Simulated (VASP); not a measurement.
# NiO2 (C2/m) in VASP: further runs

One crystal, NiO2, is run at these levels: PBE; tasks: relaxation of cell and atoms.

All numbers are computed with VASP 6.6.1; they aren't measurements. Logs are shortened: lines on timing, memory, paths and dates and some standing lists are left out, and cuts for length are marked.

**1. The crystal as given**

It takes space group C2/m (No. 12, monoclinic). The conventional cell has a = 4.875 Å, b = 2.814 Å, c = 4.802 Å, α = 90.00°, β = 109.55°, γ = 90.00°. Ni (site symmetry 2/m) is surrounded by 6 O at 1.92 to 1.95 Å. O (site symmetry m) has 3 Ni at 1.92 to 1.95 Å as nearest neighbours.

**2. Relaxation of cell and atoms, PBE, collinear spin, ferromagnetic start**

Input file INCAR:

```
PREC = Accurate
ENCUT = 520
EDIFF = 1E-6
ISMEAR = 0
SIGMA = 0.1
LREAL = False
LASPH = True
NELM = 120
ALGO = Normal
ISIF = 3
LWAVE = False
LCHARG = False
ISPIN = 2
MAGMOM = 1 0 0
LORBIT = 11
LMAXMIX = 4
GGA = PE
IBRION = 2
NSW = 90
EDIFFG = -0.01
```

Input file KPOINTS:

```
regular mesh
0
Gamma
  11 11 6
```

Input file POSCAR:

```
NiO2
1.0
    2.4377000000     -1.4070500000      0.0000000000
    2.4377000000      1.4070500000      0.0000000000
   -1.6073222800      0.0000000000      4.5253057400
Ni O
1 2
Direct
    0.0000000000      0.0000000000      0.0000000000
    0.7380000000      0.7380000000      0.2310000000
    0.2620000000      0.2620000000      0.7690000000
```

Potentials or basis: VASP PAW PBE potentials, release 64 (Ni, O).

Run with:

```bash
$ cat potpaw_PBE.64/Ni/POTCAR potpaw_PBE.64/O/POTCAR > POTCAR
$ mpirun -np 1 vasp_std > vasp.out
```

OUTCAR:

```text
PREC = Accurate
   ENCUT = 520
   EDIFF = 1E-6
   ISMEAR = 0
   LREAL = False
   LASPH = True
   NELM = 120
   ISIF = 3
   ISPIN = 2
   LORBIT = 11
   GGA = PE
   IBRION = 2
   NSW = 90
   EDIFFG = -0.01

 ion  position               nearest neighbor table
   1  0.000  0.000  0.000-   2 1.92   2 1.92   3 1.92   3 1.92   2 1.95   3 1.95
   2  0.738  0.738  0.231-   1 1.92   1 1.92   1 1.95
   3  0.262  0.262  0.769-   1 1.92   1 1.92   1 1.95

  LATTYP: Found a base centered monoclinic cell.
 ALAT       =     4.8754000000
 B/A-ratio  =     0.5772039217
 C/A-ratio  =     0.9850019093
 COS(beta)  =    -0.3346999438

  Lattice vectors:

 A1 = (   2.4377000000,  -1.4070500000,   0.0000000000)
 A2 = (   2.4377000000,   1.4070500000,   0.0000000000)
 A3 = (  -1.6073222800,   0.0000000000,   4.5253057400)

Analysis of symmetry for initial positions (statically):
=====================================================================
 Subroutine PRICEL returns:
 Original cell was already a primitive cell.

 Routine SETGRP: Setting up the symmetry group for a
 base centered monoclinic supercell.

 Subroutine GETGRP returns: Found  4 space group operations
 (whereof  4 operations were pure point group operations)
 out of a pool of  4 trial point group operations.

The static configuration has the point symmetry C_2h.

Analysis of symmetry for dynamics (positions and initial velocities):
=====================================================================
 Subroutine PRICEL returns:
 Original cell was already a primitive cell.

 Routine SETGRP: Setting up the symmetry group for a
 base centered monoclinic supercell.

 Subroutine GETGRP returns: Found  4 space group operations
 (whereof  4 operations were pure point group operations)
 out of a pool of  4 trial point group operations.

The dynamic configuration has the point symmetry C_2h.

Analysis of structural, dynamic, and magnetic symmetry:
=====================================================================
 Subroutine PRICEL returns:
 Original cell was already a primitive cell.

 Routine SETGRP: Setting up the symmetry group for a
 base centered monoclinic supercell.

 Subroutine GETGRP returns: Found  4 space group operations
 (whereof  4 operations were pure point group operations)
 out of a pool of  4 trial point group operations.

The overall configuration has the point symmetry C_2h.

 Subroutine INISYM returns: Found  4 space group operations
 (whereof  4 operations are pure point group operations),
 and found     1 'primitive' translations

----------------------------------------------------------------------------------------

                                     Primitive cell

  volume of cell :      31.0433

  direct lattice vectors                    reciprocal lattice vectors
     2.437700000 -1.407050000  0.000000000     0.205111375 -0.355353399  0.072852555
     2.437700000  1.407050000  0.000000000     0.205111375  0.355353399  0.072852555
    -1.607322280  0.000000000  4.525305740     0.000000000  0.000000000  0.220979544

  length of vectors
     2.814635144  2.814635144  4.802278308     0.416718381  0.416718381  0.220979544

  position of ions in fractional coordinates (direct lattice)
     0.000000000  0.000000000  0.000000000
     0.738000000  0.738000000  0.231000000
     0.262000000  0.262000000  0.769000000

  ion indices of the primitive-cell ions
   primitive index   ion index
                 1           1
                 2           2
                 3           3

----------------------------------------------------------------------------------------

 KPOINTS: regular mesh

Automatic generation of k-mesh.
 Grid dimensions read from file:
 generate k-points for:   11   11    6

 Generating k-lattice:

  Cartesian coordinates                     Fractional coordinates (reciprocal lattice)
     0.018646489 -0.032304854  0.006622960     0.090909091 -0.000000000  0.000000000
     0.018646489  0.032304854  0.006622960    -0.000000000  0.090909091  0.000000000
     0.000000000  0.000000000  0.036829924     0.000000000  0.000000000  0.166666667

  Length of vectors
     0.037883489  0.037883489  0.036829924

  Shift w.r.t. Gamma in fractional coordinates (k-lattice)
     0.000000000  0.000000000  0.000000000

 Subroutine IBZKPT returns following result:
 ===========================================

 Found    204 irreducible k-points:

 Following reciprocal coordinates:
            Coordinates               Weight
  0.000000  0.000000  0.000000      1.000000
  0.090909  0.000000 -0.000000      4.000000
  0.181818  0.000000 -0.000000      4.000000
  0.272727 -0.000000  0.000000      4.000000
  0.363636  0.000000 -0.000000      4.000000
  0.454545 -0.000000  0.000000      4.000000
[... 16 lines left out ...]
 -0.272727  0.181818 -0.000000      4.000000
 -0.181818  0.181818  0.000000      2.000000
 [... further k-points ...]
   k-points           NKPTS =    204   k-points in BZ     NKDIM =    204   number of bands    NBANDS=     16
   number of dos      NEDOS =    301   number of ions     NIONS =      3
   total plane-waves  NPLWV =  20736
   dimension x,y,z NGX =    24 NGY =   24 NGZ =   36
   dimension x,y,z NGXF=    48 NGYF=   48 NGZF=   72
   ions per type =               1   2
   NGX,Y,Z   is equivalent  to a cutoff of  14.18, 14.18, 12.46 a.u.
   NGXF,Y,Z  is equivalent  to a cutoff of  28.35, 28.35, 24.93 a.u.
 SYSTEM =  unknown system
   PREC   = accura    normal or accurate (medium, high low for compatibility)
   ISTART =      0    job   : 0-new  1-cont  2-samecut
   ICHARG =      2    charge: 1-file 2-atom 10-const
   ISPIN  =      2    spin polarized calculation?
   LNONCOLLINEAR =      F non collinear calculations
   LSORBIT =      F    spin-orbit coupling
   LASPH  =      T    aspherical Exc in radial PAW
   ENCUT  =  520.0 eV  38.22 Ry    6.18 a.u.   5.23  5.23  8.93*2*pi/ulx,y,z
   NELM   =    120;   NELMIN=  2; NELMDL= -5     # of ELM steps
   EDIFF  = 0.1E-05   stopping-criterion for ELM
   LREAL  =      F    real-space projection
   EDIFFG = -.1E-01   stopping-criterion for IOM
   NSW    =     90    number of steps for IOM
   IBRION =      2    ionic relax: 0-MD 1-quasi-New 2-CG
   NFREE  =      1    steps in history (QN), initial steepest desc. (CG)
   ISIF   =      3    stress and relaxation
   ISYM   =      2    0-nonsym 1-usesym 2-fastsym
   POTIM  = 0.5000    time-step for ionic-motion
   TEBEG  =    0.0;   TEEND  =   0.0 temperature during run
   PSTRESS=    0.0 pullay stress
   NELECT =      22.0000    total number of electrons
   NUPDOWN=      -1.0000    fix difference up-down
   EMIN   =  10.00;   EMAX   =-10.00  energy-range for DOS
   EFERMI =   0.00;   METHOD = LEGACY
   ISMEAR =     0;   SIGMA  =   0.10  broadening in eV -4-tet -1-fermi 0-gaus
   EFERMI_NEDOS =   21; number of points for ismear=-14 and -15
   IALGO  =     38    algorithm
   IMIX   =      4    mixing-type and parameters
     AMIX     =   0.40;   BMIX     =  1.00
     AMIX_MAG =   1.60;   BMIX_MAG =  1.00
  volume/ion in A,a.u.               =      10.35        69.83
  Fermi-wavevector in a.u.,A,eV,Ry     =   1.459575  2.758197 28.985306  2.130360
  Thomas-Fermi vector in A             =   2.576126
   LORBIT       =     11    0 simple, 1 ext, 2 COOP (PROOUT), +10 PAW based schemes
   GGA     = PE    functional components
   LHFCALC =     F    Hartree Fock is set to
   AEXX    =    0.0000 exact exchange contribution
   IVDW    =     0    specifies the selected vdW correction
   LEPSILON=     F    determine dielectric tensor
   LRPA    =     F    only Hartree local field effects (RPA)
 conjugate gradient relaxation of ions
 spin polarized calculation
 Gauss-broadening in eV      SIGMA  =   0.10
  energy-cutoff  :      520.00
  volume of cell :       31.04
 maximum number of plane-waves:       848
 NGX is ok and might be reduce to    24
   NGX = 11   NGY = 11   NGZ = 17

--------------------------------------- Ionic step        1  -------------------------------------------

 number of electron      21.9999993 magnetization       0.0000008

 number of electron      21.9999993 magnetization      -0.0000004

 Free energy of the ion-electron system (eV)
  ---------------------------------------------------
  ext. energy  EPLUGINS =         0.00000000
  ---------------------------------------------------
  free energy    TOTEN  =       -17.26743081 eV

  energy without entropy =      -17.26743080  energy(sigma->0) =      -17.26743081

------------------------ aborting loop because EDIFF is reached ----------------------------------------

  FORCE on cell =-STRESS in cart. coord.  units (eV):
  Direction    XX          YY          ZZ          XY          YZ          ZX
  --------------------------------------------------------------------------------------
  -------------------------------------------------------------------------------------
  Total       -1.4568616     -1.1818168     -2.7529407      0.0000000      0.0000000      0.4438931
  in kB      -75.1901870    -60.9948299   -142.0822173      0.0000000      0.0000000     22.9097983
  external PRESSURE =     -92.7557447 kB  Pullay stress =       0.0000000 kB
[... 96 lines left out ...]
  FREE ENERGIE OF THE ION-ELECTRON SYSTEM (eV)
  ---------------------------------------------------
  free  energy   TOTEN  =       -17.4019009740 eV

  energy  without entropy=      -17.4019009740  energy(sigma->0) =      -17.40190097

 E-fermi :   2.8732     XC(G=0): -10.6546

 val. band max:        2.4053558847   @ k =  -0.0909   0.0909   0.5000
 cond. band min:       3.2968310558   @ k =   0.2727   0.2727   0.5000
 fundamental gap:      0.8914751711
 Fermi energy:         2.8732385506

 spin component 1

 k-point     1 :       0.0000    0.0000    0.0000
  band No.  band energies     occupation
      1     -16.9309      1.00000
      2     -14.5554      1.00000
      3      -3.0965      1.00000
      4      -2.8762      1.00000
      5      -2.8762      1.00000
      6       0.3615      1.00000
[... 433 lines left out ...]
      3      -2.8509      1.00000
      4      -2.6135      1.00000
      5      -2.0429      1.00000
      6      -1.4623      1.00000
[... 8 lines left out ...]
     15      16.5846      0.00000
     16      16.8490      0.00000

 [... further k-points ...]

 spin component 2

 k-point     1 :       0.0000    0.0000    0.0000
  band No.  band energies     occupation
      1     -16.9309      1.00000
      2     -14.5554      1.00000
      3      -3.0965      1.00000
      4      -2.8762      1.00000
      5      -2.8762      1.00000
      6       0.3615      1.00000
[... 433 lines left out ...]
      3      -2.8509      1.00000
      4      -2.6135      1.00000
      5      -2.0429      1.00000
      6      -1.4623      1.00000
[... 8 lines left out ...]
     15      16.5846      0.00000
     16      16.8490      0.00000

 [... further k-points ...]

[... ionic steps 4 to 12 ...]

--------------------------------------- Ionic step       13  -------------------------------------------

 number of electron      21.9999993 magnetization       0.0000000

 number of electron      21.9999993 magnetization      -0.0000000
[... 75 lines left out ...]
 number of electron      21.9999994 magnetization      -0.0000000

 number of electron      21.9999994 magnetization       0.0000000

 Free energy of the ion-electron system (eV)
  ---------------------------------------------------
  ext. energy  EPLUGINS =         0.00000000
  ---------------------------------------------------
  free energy    TOTEN  =       -17.46224593 eV

  energy without entropy =      -17.46224593  energy(sigma->0) =      -17.46224593

 E-fermi :   2.4014     XC(G=0): -10.3562

 val. band max:        1.9787958597   @ k =  -0.0909   0.0909   0.5000
 cond. band min:       2.9625277866   @ k =   0.2727   0.2727   0.5000
 fundamental gap:      0.9837319269
 Fermi energy:         2.4013980094

 spin component 1

 k-point     1 :       0.0000    0.0000    0.0000
  band No.  band energies     occupation
      1     -17.3555      1.00000
      2     -15.0171      1.00000
      3      -3.4426      1.00000
      4      -3.3054      1.00000
      5      -3.3052      1.00000
      6      -0.0534      1.00000
[... 433 lines left out ...]
      3      -3.3380      1.00000
      4      -3.0492      1.00000
      5      -2.4588      1.00000
      6      -1.8285      1.00000
[... 8 lines left out ...]
     15      16.1721      0.00000
     16      16.3143      0.00000

 [... further k-points ...]

 spin component 2

 k-point     1 :       0.0000    0.0000    0.0000
  band No.  band energies     occupation
      1     -17.3555      1.00000
      2     -15.0171      1.00000
      3      -3.4426      1.00000
      4      -3.3054      1.00000
      5      -3.3052      1.00000
      6      -0.0534      1.00000
[... 433 lines left out ...]
      3      -3.3380      1.00000
      4      -3.0492      1.00000
      5      -2.4588      1.00000
      6      -1.8285      1.00000
[... 8 lines left out ...]
     15      16.1721      0.00000
     16      16.3143      0.00000

 [... further k-points ...]
[... 5 lines left out ...]
  --------------------------------------------------------------------------------------
  -------------------------------------------------------------------------------------
  Total       -0.0271399      0.0109315     -0.0260969      0.0000000      0.0000000      0.0021987
  in kB       -1.3034492      0.5250073     -1.2533555      0.0000000      0.0000000      0.1055990
  external PRESSURE =      -0.6772658 kB  Pullay stress =       0.0000000 kB
[... 18 lines left out ...]
  FREE ENERGIE OF THE ION-ELECTRON SYSTEM (eV)
  ---------------------------------------------------
  free  energy   TOTEN  =       -17.4622459322 eV

  energy  without entropy=      -17.4622459322  energy(sigma->0) =      -17.46224593

 reached required accuracy - stopping structural energy minimisation

 total charge

# of ion       s       p       d       tot
------------------------------------------
    1        0.495   0.775   8.188   9.459
    2        1.596   3.316   0.000   4.912
    3        1.596   3.316   0.000   4.912
--------------------------------------------------
tot          3.687   7.408   8.188  19.283

 magnetization (x)

# of ion       s       p       d       tot
------------------------------------------
    1       -0.000  -0.000  -0.000  -0.000
    2       -0.000   0.000   0.000   0.000
    3       -0.000   0.000   0.000   0.000
--------------------------------------------------
tot         -0.000   0.000  -0.000  -0.000
```

Wall time 17 min (1 thread of AMD EPYC 9R45 (Zen 5), shared host); peak memory 0.27 GiB.

What came out:

| Quantity | Value |
| --- | --- |
| Free energy | -17.4622 eV |
| Relaxed volume | 11.12 Å³/atom |
| Relaxed cell | a = 2.826 Å, b = 2.826 Å, c = 5.075 Å, α = 105.61°, β = 105.61°, γ = 59.97° |
| Space group after relaxing (to 0.05 Å) | C2/m (No. 12) |
| Energy gained by relaxing | 64.9 meV/atom |
| Ionic steps | 15 |
| Pressure after relaxing | -0.1 GPa |
| Largest force after relaxing | 0.007 eV/Å |
| Band gap on the k mesh | 0.98 eV, indirect (least direct gap 1.25 eV) |
| Net moment | 0.00 μB per cell |
| Valence electrons inside the program's atomic spheres | Ni 9.46; O 4.91 |

Forces on the atoms (eV/Å):
```
Ni   0.000  0.000  0.000
O    0.007  0.000 -0.001
O   -0.007  0.000  0.001
```

The path:
```
step  energy change (eV)  largest force (eV/Å)  pressure (GPa)  volume (Å³)
   1              0.0000                1.6855           -9.28        31.04
   2             -0.0475                0.9318           18.17        28.42
   3             -0.1345                0.3709            4.20        29.54
   4             -0.1650                0.2163            0.95        30.32
   5             -0.1667                0.1980            0.13        30.55
   6             -0.1718                0.0504            0.65        30.73
   7             -0.1722                0.0833            0.81        30.79
   8             -0.1775                0.0733            0.35        31.12
   9             -0.1880                0.1022           -0.86        32.11
  10             -0.1892                0.2297           -2.50        34.10
  11             -0.1920                0.1575           -1.91        33.21
  12             -0.1946                0.0394           -0.32        33.28
  13             -0.1947                0.0179            0.14        33.30
  14             -0.1948                0.0081            0.08        33.32
  15             -0.1948                0.0069           -0.07        33.36
```

Final structure:
```
Ni O
1.0
     2.44795   -1.41259    0.01017
     2.44795    1.41259    0.01017
    -1.59696    0.00000    4.81703
Ni O
1 2
Direct
  0.00000 0.00000 0.00000
  0.72954 0.72954 0.19539
  0.27046 0.27046 0.80461
```

Caveat: an odd mesh through Γ misses points on the zone boundary, where band edges often lie. PBE usually gives volumes a little too large and moduli too small.

(Part 1 of 2 ends here.)
